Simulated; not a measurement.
# MoH (P6_3/mmc): band structure, by script

Does MoH (P6_3/mmc) have a gap, and where are its band edges? A script is to give a band structure; the system is MoH (P6_3/mmc).

All numbers are computed with the Python package of the program. Level of theory: DFT PBEsol, plane waves, PAW.

## Step 1: The structure

Symmetry: P6_3/mmc, No. 194, hexagonal system. The conventional cell has a = 2.929 Å, b = 2.929 Å, c = 5.140 Å, α = 90.00°, β = 90.00°, γ = 120.00°. H (site symmetry -6m2) is surrounded by 6 Mo at 2.12 Å. Mo (site symmetry -3m) is surrounded by 6 H at 2.12 Å.

No structure file is read: the coordinates are typed or built in the script.

## Step 2: The script

Input file moh_bands.py:

```python
"""Bands of MoH along a path through the zone."""

import dft as az
from ase import Atoms
import matplotlib.pyplot as plt
import numpy as np

atoms = Atoms(
    ["H", "H", "Mo", "Mo"],
    scaled_positions=[
        (1 / 3, 2 / 3, 0.25),
        (2 / 3, 1 / 3, 0.75),
        (0.0, 0.0, 0.0),
        (0.0, 0.0, 0.5),
    ],
    cell=[
        (2.928978, 0.0, 0.0),
        (-1.464489, 2.536569, 0.0),
        (0.0, 0.0, 5.139776),
    ],
    pbc=True,
)
xtal = az.Crystal.from_ase(atoms)

# the path, as fractions of this cell reciprocal vectors
path = [
    ("G", (0.0, 0.0, 0.0)),
    ("M", (0.5, 0.0, 0.0)),
    ("K", (0.33333, 0.33333, 0.0)),
    ("G", (0.0, 0.0, 0.0)),
    ("A", (0.0, 0.0, 0.5)),
    ("L", (0.5, 0.0, 0.5)),
]
setup = (
    xtal.calculation()
    .occupations("cold", width=0.1)
    .kpoints(9, 9, 5)
    .functional("pbesol")
    .band_structure([point for _, point in path], intervals=6)
)
result = setup.run()
report = result.report

print(f"free energy      {report['free_energy_ev']:.5f} eV")
print(f"per atom         {report['free_energy_ev'] / len(result.lattice.sites):.5f} eV")
print(f"SCF iterations   {report['n_iterations']}  (converged: {report['converged']})")

print("doubts on the final state:", report["published_state_doubts"] or "none")
print("warnings:", sorted({n["data"]["kind"] for n in result.notices if n["data"].get("severity") in ("warning", "doubt")}) or "none")

bands = result.band_structure()
fermi = bands.fermi_energy_ev
reciprocal = 2 * np.pi * np.linalg.inv(result.lattice.cell_ang).T
steps = np.linalg.norm(np.diff(bands.kpoints_frac @ reciprocal, axis=0), axis=1)
distance = np.concatenate([[0], np.cumsum(steps)])
fig, ax = plt.subplots(figsize=(5, 4))
for channel, colour in zip(bands.channels, ("C0", "C3")):
    ax.plot(distance, channel.eigenvalues_ev - fermi, colour, lw=1)
ax.set_xticks(distance[::6], [label for label, _ in path])
ax.set(ylim=(-4, 4), ylabel="E - E_F (eV)", xlim=(0, distance[-1]))
ax.grid(axis="x")
fig.savefig("bands.png", dpi=100)
first = bands.channels[0].eigenvalues_ev - fermi
near = np.argsort(np.abs(first.mean(axis=0)))[:4]
for band in sorted(near):
    print(f"band {band + 1}: {first[:, band].min():.3f} to {first[:, band].max():.3f} eV")
```

## Step 3: The calls as engine input

The package turns the script's settings into the engine's input:

```yaml
crystal:
  lattice:
    - [2.928978, 0.0, 0.0]
    - [-1.464489, 2.536569, 0.0]
    - [0.0, 0.0, 5.139776]
  atoms:
    - { symbol: H, position: [0.3333333333333333, 0.6666666666666666, 0.25] }
    - { symbol: H, position: [0.6666666666666666, 0.3333333333333333, 0.75] }
    - { symbol: Mo, position: [0.0, 0.0, 0.0] }
    - { symbol: Mo, position: [0.0, 0.0, 0.5] }
kpoints:
  mp_grid:
    grid: [9, 9, 5]
  band_path:
    path:
      - [0.0, 0.0, 0.0]
      - [0.5, 0.0, 0.0]
      - [0.33333, 0.33333, 0.0]
      - [0.0, 0.0, 0.0]
      - [0.0, 0.0, 0.5]
      - [0.5, 0.0, 0.5]
    npoints: 6
hamiltonian:
  xc: pbesol
scf:
  occupations:
    method: cold
    width: 0.1
```

## Step 4: Launch

The run is started by

```console
python moh_bands.py
```

The log of the run:

```text
DeckWarning: basis.ecutwfc = 420 eV, auto-derived from the records' recommended cutoffs: set by H (normal level)
free energy      -9824.53367 eV
per atom         -2456.13342 eV
SCF iterations   6  (converged: True)
doubts on the final state: none
warnings: none
band 15: -1.592 to 0.964 eV
band 16: -1.073 to 2.576 eV
band 17: -0.499 to 2.679 eV
band 18: -0.499 to 3.934 eV
```

(Warnings from the package without file and line.)

It took 3.3 s on 1 thread, shared host.

Lines on the test bed's own set-up are left out of the output.

## Step 5: Size and end state of the run

The report of the run holds:

```
                                                                  item        value
                                                     SCF cycles in all            6
                                                       k-points solved           36
                                                           plane waves          725
                                                                 bands           19
                                                     valence electrons           30
                                                      free energy (eV)  -9824.53367
                                                      Fermi level (eV)       18.052
lowest empty less highest filled level on the mesh, by band count (eV)       -1.760
```

## Step 6: The bands that the run computed

The run's results hold a band table, bands.tsv.

bands.tsv at the labelled points (eV, zero at the Fermi level; the bands nearest the Fermi level):

```
point  band 13  band 14  band 15  band 16  band 17  band 18  band 19
    Γ    -1.60    -1.60    -0.67    -0.67    -0.48    -0.48     3.06
    M    -3.28    -1.83     0.78     2.58     2.68     2.77     3.24
    K    -3.51    -0.76    -0.76     1.46     1.46     3.93     3.93
    Γ    -1.60    -1.60    -0.67    -0.67    -0.48    -0.48     3.06
    A    -1.07    -1.07    -1.07    -1.07     0.88     0.88     0.88
    L    -0.89    -0.89    -0.12    -0.12     2.27     2.27     2.99
```

## Step 7: Summary of results

| quantity | value |
| --- | --- |
| free energy | -9824.5337 eV (-2456.1334 eV/atom) |
| bands on the path | cross the Fermi level |

**Reading.** The path shows bands through the Fermi level: a metal at this level of theory. No spin polarisation was allowed. The computed bands are complete only to about 0.6 eV above the Fermi level. For a metal this k-point mesh is coarse: on a finer one energies can move by several to tens of meV an atom and pressures by half a GPa or more, differences at one mesh by less. The structure comes from a database of computed cells and needn't be a stable or known phase. Gaps and levels are Kohn-Sham values on a finite set of k-points, without spin-orbit coupling.
